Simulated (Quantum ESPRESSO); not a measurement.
# TlF (I4/mmm) in Quantum ESPRESSO: convergence with SCF threshold

Aim: find how far SCF threshold must go before the results for TlF settle, at PBE. This setting moves, with any that are tied to it; all else stays.

Everything below comes from runs of Quantum ESPRESSO 7.5. Logs are shortened: lines on timing, memory, paths and dates and some standing lists are left out, and cuts for length are marked.

## 1. The crystal as given

Symmetry: I4/mmm, No. 139, tetragonal system. Conventional cell: a = 3.804 Å, b = 3.804 Å, c = 6.120 Å, α = 90.00°, β = 90.00°, γ = 90.00°. Tl (site symmetry 4/mmm) is surrounded by 6 F at 2.69 to 3.06 Å. F (site symmetry 4/mmm) has 6 Tl at 2.69 to 3.06 Å as nearest neighbours.

## 2. With SCF threshold 0.001 Ry

File pw.in:

```
&CONTROL
  calculation = 'scf'
  prefix = 'pwscf'
  outdir = './tmp'
  pseudo_dir = './pseudo'
  tprnfor = .true.
  tstress = .true.
  disk_io = 'nowf'
/
&SYSTEM
  ibrav = 0
  nat = 2
  ntyp = 2
  ecutwfc = 55
  ecutrho = 440
  nbnd = 16
  occupations = 'smearing'
  smearing = 'mp'
  degauss = 0.00999582
/
&ELECTRONS
  conv_thr = 0.001
  electron_maxstep = 120
  mixing_beta = 0.5
/
ATOMIC_SPECIES
Tl   204.3800 Tl_pbe_v1.2.uspp.F.UPF
F     18.9984 f_pbe_v1.4.uspp.F.UPF
CELL_PARAMETERS angstrom
  -1.9020000000    1.9020000000    3.0600000000
   1.9020000000   -1.9020000000    3.0600000000
   1.9020000000    1.9020000000   -3.0600000000
ATOMIC_POSITIONS crystal
Tl     0.0000000000    0.0000000000    0.0000000000
F      0.5000000000    0.5000000000    0.0000000000
K_POINTS automatic
10 10 10 0 0 0
```

Potentials or basis: SSSP 1.3 efficiency PBE.

On the command line:

```bash
OMP_NUM_THREADS=1 pw.x -in pw.in > pw.out
```

It took 39 s on 1 thread of Arm Neoverse V1, shared host; peak memory 0.26 GiB.

Results:

| Property | Result |
| --- | --- |
| Free energy | -2635.0370 eV |
| Pressure | 2.4 GPa |
| Band gap on the k mesh | 2.08 eV, direct |

## 3. With SCF threshold 0.0001 Ry

pw.in: that of step 2 with these lines changed.

```diff
@@ -21,3 +21,3 @@
 &ELECTRONS
-  conv_thr = 0.001
+  conv_thr = 0.0001
   electron_maxstep = 120
```

Potentials or basis: SSSP 1.3 efficiency PBE.

On the command line:

```bash
OMP_NUM_THREADS=1 pw.x -in pw.in > pw.out
```

Run time: 46 s. Hardware: 1 thread of Arm Neoverse V1, shared host; peak memory 0.26 GiB.

Results:

```yaml
Free_energy: -2635.0381 eV
Pressure: 2.0 GPa
Band_gap_on_the_k_mesh: 2.04 eV, direct
```

## 4. With SCF threshold 1e-05 Ry

pw.in: that of step 3 with these lines changed.

```diff
@@ -21,3 +21,3 @@
 &ELECTRONS
-  conv_thr = 0.0001
+  conv_thr = 1d-05
   electron_maxstep = 120
```

On the command line:

```bash
OMP_NUM_THREADS=1 pw.x -in pw.in > pw.out
```

It took 46 s on 1 thread of Arm Neoverse V1, shared host; peak memory 0.26 GiB.

Results:

```yaml
Free_energy: -2635.0381 eV
Pressure: 2.0 GPa
Band_gap_on_the_k_mesh: 2.04 eV, direct
```

## 5. With SCF threshold 1e-06 Ry

pw.in: that of step 4 with these lines changed.

```diff
@@ -21,3 +21,3 @@
 &ELECTRONS
-  conv_thr = 1d-05
+  conv_thr = 1d-06
   electron_maxstep = 120
```

On the command line:

```bash
OMP_NUM_THREADS=1 pw.x -in pw.in > pw.out
```

It took 52 s on 1 thread of Arm Neoverse V1, shared host; peak memory 0.26 GiB.

What came out:

| Property | Result |
| --- | --- |
| Free energy | -2635.0381 eV |
| Pressure | 2.1 GPa |
| Band gap on the k mesh | 2.05 eV, direct |

## 6. With SCF threshold 1e-07 Ry

pw.in: that of step 5 with these lines changed.

```diff
@@ -21,3 +21,3 @@
 &ELECTRONS
-  conv_thr = 1d-06
+  conv_thr = 1d-07
   electron_maxstep = 120
```

Potentials or basis: SSSP 1.3 efficiency PBE.

On the command line:

```bash
OMP_NUM_THREADS=1 pw.x -in pw.in > pw.out
```

Wall time 59 s (1 thread of Arm Neoverse V1, shared host); peak memory 0.26 GiB.

It converged, with:

- Free energy: -2635.0381 eV
- Pressure: 2.2 GPa
- Band gap on the k mesh: 2.05 eV, direct

## 7. With SCF threshold 1e-08 Ry

pw.in: that of step 6 with these lines changed.

```diff
@@ -21,3 +21,3 @@
 &ELECTRONS
-  conv_thr = 1d-07
+  conv_thr = 1d-08
   electron_maxstep = 120
```

On the command line:

```bash
OMP_NUM_THREADS=1 pw.x -in pw.in > pw.out
```

It took 67 s on 1 thread of Arm Neoverse V1, shared host; peak memory 0.26 GiB.

The run converged. Its results:

| Quantity | Value |
| --- | --- |
| Free energy | -2635.0381 eV |
| Pressure | 2.1 GPa |
| Band gap on the k mesh | 2.05 eV, direct |

## 8. With SCF threshold 1e-10 Ry

pw.in: that of step 7 with these lines changed.

```diff
@@ -21,3 +21,3 @@
 &ELECTRONS
-  conv_thr = 1d-08
+  conv_thr = 1d-10
   electron_maxstep = 120
```

On the command line:

```bash
OMP_NUM_THREADS=1 pw.x -in pw.in > pw.out
```

Wall time 81 s (1 thread of Arm Neoverse V1, shared host); peak memory 0.26 GiB.

The run converged. Its results:

| Property | Result |
| --- | --- |
| Free energy | -2635.0381 eV |
| Pressure | 2.2 GPa |
| Band gap on the k mesh | 2.05 eV, direct |

## 9. With SCF threshold 1e-12 Ry

pw.in: that of step 8 with these lines changed.

```diff
@@ -21,3 +21,3 @@
 &ELECTRONS
-  conv_thr = 1d-10
+  conv_thr = 1d-12
   electron_maxstep = 120
```

Potentials or basis: SSSP 1.3 efficiency PBE.

On the command line:

```bash
OMP_NUM_THREADS=1 pw.x -in pw.in > pw.out
```

pw.out:

```text
This program is part of the open-source Quantum ESPRESSO suite
     for quantum simulation of materials; please cite
         "P. Giannozzi et al., J. Phys.:Condens. Matter 21 395502 (2009);
         "P. Giannozzi et al., J. Phys.:Condens. Matter 29 465901 (2017);
         "P. Giannozzi et al., J. Chem. Phys. 152 154105 (2020);
     in publications or presentations arising from this work. More details at

     Message from routine setup:
     using ibrav=0 with symmetry is DISCOURAGED, use correct ibrav instead

     G-vector sticks info
     --------------------
     sticks:   dense  smooth     PW     G-vecs:    dense   smooth      PW
     Sum        2059    1033    359                46627    16447    3393

     Using Slab Decomposition

     bravais-lattice index     =            0
     lattice parameter (alat)  =       7.6991  a.u.
     unit-cell volume          =     298.8127 (a.u.)^3
     number of atoms/cell      =            2
     number of atomic types    =            2
     number of electrons       =        20.00
     number of Kohn-Sham states=           16
     kinetic-energy cutoff     =      55.0000  Ry
     charge density cutoff     =     440.0000  Ry
     scf convergence threshold =      1.0E-12
     mixing beta               =       0.5000
     number of iterations used =            8  plain     mixing
     Exchange-correlation=  SLA  PW   PBX  PBC
                           (   1   4   3   4   0   0   0)

     celldm(1)=   7.699053  celldm(2)=   0.000000  celldm(3)=   0.000000
     celldm(4)=   0.000000  celldm(5)=   0.000000  celldm(6)=   0.000000

     crystal axes: (cart. coord. in units of alat)
               a(1) = (  -0.466844   0.466844   0.751074 )
               a(2) = (   0.466844  -0.466844   0.751074 )
               a(3) = (   0.466844   0.466844  -0.751074 )

     reciprocal axes: (cart. coord. in units 2 pi/alat)
               b(1) = ( -0.000000  1.071021  0.665713 )
               b(2) = (  1.071021 -0.000000  0.665713 )
               b(3) = (  1.071021  1.071021  0.000000 )

     PseudoPot. # 1 for Tl read from file:
     Tl_pbe_v1.2.uspp.F.UPF
     Pseudo is Ultrasoft + core correction, Zval = 13.0
     Generated by new atomic code, or converted to UPF format
     Using radial grid of  899 points,  6 beta functions with:
                l(1) =   0
                l(2) =   0
                l(3) =   1
                l(4) =   1
                l(5) =   2
                l(6) =   2
     Q(r) pseudized with  6 coefficients,  rinner =    1.100   1.100   1.100
                                                       1.100   1.100

     PseudoPot. # 2 for F  read from file:
     f_pbe_v1.4.uspp.F.UPF
     Pseudo is Ultrasoft, Zval =  7.0
     Generated by new atomic code, or converted to UPF format
     Using radial grid of  799 points,  4 beta functions with:
                l(1) =   0
                l(2) =   0
                l(3) =   1
                l(4) =   1
     Q(r) pseudized with  8 coefficients,  rinner =    0.950   0.950   0.950

     atomic species   valence    mass     pseudopotential
     Tl               13.00   204.38000     Tl( 1.00)
     F                 7.00    18.99840     F ( 1.00)

     16 Sym. Ops., with inversion, found

   Cartesian axes

     site n.     atom                  positions (alat units)
         1        Tl     tau(   1) = (   0.0000000   0.0000000   0.0000000  )
         2        F      tau(   2) = (   0.0000000   0.0000000   0.7510744  )

     number of k points=   102  Methfessel-Paxton smearing, width (Ry)=  0.0100

     Number of k-points >= 100: set verbosity='high' to print them.

     Dense  grid:    46627 G-vectors     FFT dimensions: (  54,  54,  54)

     Smooth grid:    16447 G-vectors     FFT dimensions: (  40,  40,  40)

     Check: negative core charge=   -0.000002

     Initial potential from superposition of free atoms

     starting charge      19.9951, renormalised to      20.0000

     negative rho (up, down):  4.972E-02 0.000E+00
     Starting wfcs are   13 randomized atomic wfcs +    3 random wfcs

     Self-consistent Calculation

     iteration #  1     ecut=    55.00 Ry     beta= 0.50
     Davidson diagonalization with overlap
     ethr =  1.00E-02,  avg # of iterations =  6.5

     negative rho (up, down):  4.958E-02 0.000E+00

     total energy              =    -193.55588834 Ry
     estimated scf accuracy    <       0.31771295 Ry

     iteration #  2     ecut=    55.00 Ry     beta= 0.50
     Davidson diagonalization with overlap
     ethr =  1.59E-03,  avg # of iterations =  2.1

     negative rho (up, down):  4.949E-02 0.000E+00

     total energy              =    -193.63510531 Ry
     estimated scf accuracy    <       0.18460007 Ry

     iteration #  3     ecut=    55.00 Ry     beta= 0.50
     Davidson diagonalization with overlap
     ethr =  9.23E-04,  avg # of iterations =  2.0

     negative rho (up, down):  4.916E-02 0.000E+00

     total energy              =    -193.67031906 Ry
     estimated scf accuracy    <       0.00560549 Ry

     iteration #  4     ecut=    55.00 Ry     beta= 0.50
     Davidson diagonalization with overlap
     ethr =  2.80E-05,  avg # of iterations =  6.0

     negative rho (up, down):  4.915E-02 0.000E+00

     total energy              =    -193.67091110 Ry
     estimated scf accuracy    <       0.00331579 Ry

     iteration #  5     ecut=    55.00 Ry     beta= 0.50
     Davidson diagonalization with overlap
     ethr =  1.66E-05,  avg # of iterations =  2.0

     negative rho (up, down):  4.904E-02 0.000E+00

     total energy              =    -193.67168597 Ry
     estimated scf accuracy    <       0.00013987 Ry

     iteration #  6     ecut=    55.00 Ry     beta= 0.50
     Davidson diagonalization with overlap
     c_bands:  1 eigenvalues not converged
     c_bands:  1 eigenvalues not converged
     ethr =  6.99E-07,  avg # of iterations =  5.0

     negative rho (up, down):  4.905E-02 0.000E+00

     total energy              =    -193.67172900 Ry
     estimated scf accuracy    <       0.00000911 Ry

     iteration #  7     ecut=    55.00 Ry     beta= 0.50
     Davidson diagonalization with overlap
     ethr =  4.55E-08,  avg # of iterations =  2.8

     negative rho (up, down):  4.905E-02 0.000E+00

     total energy              =    -193.67173093 Ry
     estimated scf accuracy    <       0.00000097 Ry

     iteration #  8     ecut=    55.00 Ry     beta= 0.50
     Davidson diagonalization with overlap
     ethr =  4.83E-09,  avg # of iterations =  3.6

     negative rho (up, down):  4.906E-02 0.000E+00

     total energy              =    -193.67173142 Ry
     estimated scf accuracy    <       0.00000009 Ry

     iteration #  9     ecut=    55.00 Ry     beta= 0.50
     Davidson diagonalization with overlap
     ethr =  4.36E-10,  avg # of iterations =  3.4

     negative rho (up, down):  4.906E-02 0.000E+00
[... 17 lines left out ...]
     negative rho (up, down):  4.906E-02 0.000E+00

     total energy              =    -193.67173147 Ry
     estimated scf accuracy    <          4.2E-11 Ry

     iteration # 12     ecut=    55.00 Ry     beta= 0.50
     Davidson diagonalization with overlap
     ethr =  2.10E-13,  avg # of iterations =  4.3

     negative rho (up, down):  4.906E-02 0.000E+00

     total energy              =    -193.67173147 Ry
     estimated scf accuracy    <          3.2E-12 Ry

     iteration # 13     ecut=    55.00 Ry     beta= 0.50
     Davidson diagonalization with overlap
     ethr =  1.00E-13,  avg # of iterations =  1.2

     negative rho (up, down):  4.906E-02 0.000E+00

     End of self-consistent calculation

     Number of k-points >= 100: set verbosity='high' to print the bands.

     the Fermi energy is     6.8014 ev

!    total energy              =    -193.67173147 Ry
     estimated scf accuracy    <          2.7E-13 Ry
     smearing contrib. (-TS)   =       0.00000000 Ry
     internal energy E=F+TS    =    -193.67173147 Ry

     The total energy is F=E-TS. E is the sum of the following terms:
     one-electron contribution =     -50.03917265 Ry
     hartree contribution      =      40.11790020 Ry
     xc contribution           =     -71.44419467 Ry
     ewald contribution        =    -112.30626434 Ry

     convergence has been achieved in  13 iterations

     negative rho (up, down):  4.906E-02 0.000E+00

     Forces acting on atoms (cartesian axes, Ry/au):

     atom    1 type  1   force =     0.00000000    0.00000000    0.00000000
     atom    2 type  2   force =     0.00000000    0.00000000    0.00000000

     Total force =     0.000000     Total SCF correction =     0.000000

     Computing stress (Cartesian axis) and pressure

     negative rho (up, down):  4.906E-02 0.000E+00
          total   stress  (Ry/bohr**3)                   (kbar)     P=       21.67
   0.00024648  -0.00000000   0.00000000           36.26       -0.00        0.00
  -0.00000000   0.00024648   0.00000000           -0.00       36.26        0.00
  -0.00000000  -0.00000000  -0.00005096           -0.00       -0.00       -7.50

=------------------------------------------------------------------------------=
   JOB DONE.
=------------------------------------------------------------------------------=
```

Run time: 93 s. Hardware: 1 thread of Arm Neoverse V1, shared host; peak memory 0.26 GiB.

Results:

```
Free energy            : -2635.0381 eV
Pressure               : 2.2 GPa
Band gap on the k mesh : 2.05 eV, direct
```

## 10. Summary

```
SCF threshold  energy less the tightest run, at zero smearing (meV/atom)  pressure (GPa)  gap on the mesh (eV)  SCF cycles  CPU time (s)  peak memory (GiB)
     0.001 Ry                                                       0.59            2.42                 2.076           5            39               0.26
    0.0001 Ry                                                       0.05            2.02                 2.040           6            46               0.26
     1e-05 Ry                                                       0.05            2.02                 2.040           6            46               0.26
     1e-06 Ry                                                       0.01            2.11                 2.046           7            52               0.26
     1e-07 Ry                                                       0.00            2.23                 2.050           8            59               0.26
     1e-08 Ry                                                       0.00            2.12                 2.049           9            67               0.26
     1e-10 Ry                                                       0.00            2.17                 2.049          11            81               0.26
     1e-12 Ry                                                       0.00            2.17                 2.049          13            93               0.26
```

Against the tightest run, the energy stays within 1 meV/atom from 0.001 Ry on; the pressure stays within 0.1 GPa from 1e-06 Ry on; the gap on the mesh stays within 0.01 eV from 0.0001 Ry on. The tightest run that finished is the yardstick and may itself not be fully converged.

Caveats: this smearing can shift energies of a crystal with a gap; spin-orbit coupling is left out, which as a rule narrows the gap of such compounds by several tenths of an eV.
